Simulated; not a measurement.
**MgAu (Pm-3m), a vibration from a frozen displacement**

Computed with an electronic-structure code, DFT PBEsol, scalar-relativistic, plane waves, PAW. Cutoff 420 eV, Γ-centred 14×14×14 k-points, Gaussian smearing of 0.15 eV. Spin–orbit coupling is left out, which matters for the heavy elements here. No spin polarisation. Energies are free energies at this smearing, counted from the undisturbed cell; pressure is positive in compression.

The undisturbed cell (as given, not relaxed at this level; it stands at -0.1 GPa, and it needn't be the usual structure):

```
Mg Au
1.0
     3.25900    0.00000    0.00000
     0.00000    3.25900    0.00000
     0.00000    0.00000    3.25900
Mg Au
1 1
Direct
  0.50000 0.50000 0.50000
  0.00000 0.00000 0.00000
```

Every Mg atom is moved by x along the Cartesian unit vector (-0.577, -0.577, -0.577); the cell and all other atoms stay fixed. The cell's volume is 34.61 Å³; the moved atoms weigh 24.305 u together and the others 196.967 u. Some rows repeat others by symmetry and weren't run.

```
  x (Å)  ΔE (meV/cell) total force on the moved atoms along the move (eV/Å) pressure (GPa)
-0.3000         166.18                                                1.2214          2.8778
-0.2625         124.20                                                1.0210          2.1695
-0.2250          89.36                                                0.8406          1.5667
-0.1875          60.96                                                0.6765          1.0646
-0.1500          38.45                                                0.5259          0.6592
-0.1125          21.38                                                0.3857          0.3470
-0.0750           9.43                                                0.2531          0.1259
-0.0375           2.34                                                0.1252         -0.0062
 0.0000           0.00                                                0.0000         -0.0501
 0.0375           2.34                                               -0.1252         -0.0062
 0.0750           9.43                                               -0.2531          0.1259
 0.1125          21.38                                               -0.3857          0.3470
 0.1500          38.45                                               -0.5259          0.6592
 0.1875          60.96                                               -0.6765          1.0646
 0.2250          89.36                                               -0.8406          1.5667
 0.2625         124.20                                               -1.0210          2.1695
 0.3000         166.18                                               -1.2214          2.8778
```

Q: What frequency belongs to this motion?

A: The force constant is k = −dF/dx = 3.339 eV/Å², from the parabola through x = -0.0375, 0 and 0.0375. In every cell the moved atoms swing against the rest, so the mass is μ = m₁m₂/(m₁ + m₂) = 21.635 u, and ν̃ = 521.5 cm⁻¹ × √(|k|/μ) = 205 cm⁻¹. To first order in x, and within 1 %, the force on every atom lies along the move and, within each of the two groups, in proportion to the atom's mass, so this is itself a mode at the zone centre of this cell.

Q: How far does the harmonic law reach?

A: At x = -0.300 Å, kx²/2 = 150.27 meV against the computed 166.18 meV (+10.6 %): the well stiffens in this direction at large amplitude.

Q: The pressure changes with x². What does that say about the frequency under compression?

A: With E = k(V)x²/2, k ∝ V^(−2γ) and x scaling with the cell as V^(1/3), P − P0 = −∂E/∂V = (2γ − 2/3) ΔE/V. At x = 0.0750 Å, V(P − P0) = 34.61 × 0.17592 / 160.2 eV = 38.01 meV and ΔE = 9.43 meV, so γ = 1/3 + V(P − P0)/(2ΔE) = 2.35. This is the Grüneisen parameter of the motion under uniform scaling of the cell: shrinking the cell evenly by 1 % in volume raises the frequency by about 2.35 %.

In a metal these slopes depend on the k mesh and the smearing.

Timing: 9 of the runs behind this (PBEsol single point; inputs of 2 atoms) took 4 to 19 s of wall time each (median 17 s), on one thread of Arm Neoverse V2. Launch command: `dft run input.yaml --threads 1 --pin off --max-ram 2560MiB --backend cpu --events-out ev --progress --plain --runs-dir out`. The hosts were shared, so the times are rough. The program was a development build.
